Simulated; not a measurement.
**Property card for In3GaN4**

These are results of an electronic-structure code, DFT PBEsol, scalar-relativistic, plane waves, PAW, not measurements.

Settings: cutoff 420 eV, Γ-centred mesh 12×12×4 on the computed 8-atom cell, Gaussian smearing of 0.10 eV; no spin polarisation.

The structure is relaxed at this level of theory with its symmetry kept. Whether it is the stable form of this composition wasn't checked.

```
In Ga N
1.0
     3.44675    0.00000    0.00000
    -1.72337    2.98497    0.00000
     0.00000    0.00000   11.23484
In Ga N
3 1 4
Direct
  0.00000 0.00000 0.74934
  0.33333 0.66667 0.00865
  0.33333 0.66667 0.48983
  0.00000 0.00000 0.24688
  0.00000 0.00000 0.07510
  0.00000 0.00000 0.55781
  0.33333 0.66667 0.29610
  0.33333 0.66667 0.81709
```

```
Space group                                                       : P3m1 (No. 156)
Volume per atom                                                   : 14.45 Å³
Formation energy from the elements' standard states (uncorrected) : -0.091 eV/atom
Kohn–Sham band gap                                                : zero, with almost no states at the Fermi level
Density of states at the Fermi level                              : 0.00 states/eV per cell (so small that it hangs on the mesh: a semimetal, or crossings between mesh points)
Löwdin character within 0.5 eV of the Fermi level                 : N 2p 90 %
Bulk modulus                                                      : 143 GPa
Its pressure derivative                                           : 4.6
Bader charges (e)                                                 : In (1 in the cell) 1.43, In (1 in the cell) 1.46, In (1 in the cell) 1.41, Ga (1 in the cell) 1.49, N (1 in the cell) -1.46, N (1 in the cell) -1.43, N (1 in the cell) -1.46, N (1 in the cell) -1.43
```

Run times: 9 of the runs behind this took 1.2 s to 2 min of wall time each (median 52 s), on 1 to 4 threads of Intel Xeon Platinum 8488C (Sapphire Rapids), where recorded. Of these: PBEsol fixed-volume relaxation (4 runs), 48 to 69 s each on 2 threads; PBEsol single point, 1.8 min on 2 threads; PBEsol cell relaxation, 2 min on 2 threads. This isn't a like-for-like benchmark. Some hosts were shared with other jobs. The program was a development build.
